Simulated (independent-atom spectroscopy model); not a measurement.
# Microprobe k-ratios of RbAuBr₄

Material: RbAuBr₄, density 4.921 g/cm³ (from a cell in the Crystallography Open Database). k-ratios are calculated against notional pure-element standards by Monte Carlo with 8000 tracks; absorption is included, secondary fluorescence is not, and H to Be give no line.

Input settings:

```yaml
task: "epma"
elements: ["Rb", "Au", "Br"]
counts: [1, 1, 4]
density: 4.921   # g/cm^3
beam_energy: 10.0   # keV
take_off_angle: 40   # deg
```

Beam 10 keV at normal incidence, take-off angle 40°.

| line | mass share (%) | k-ratio | k / mass fraction | escaping fraction | mean depth (nm) |
| --- | --- | --- | --- | --- | --- |
| Rb Lα | 14.2 | 0.114 | 0.80 | 0.68 | 180 |
| Au Mα | 32.7 | 0.242 | 0.74 | 0.74 | 180 |
| Br Lα | 53.1 | 0.533 | 1.00 | 0.82 | 190 |

Run: 0.26 s of CPU time on 1 thread of Intel(R) Xeon(R) Processor @ 2.60GHz (shared host), peak memory 0.87 GiB. The time includes the standards where they had not yet been cached.
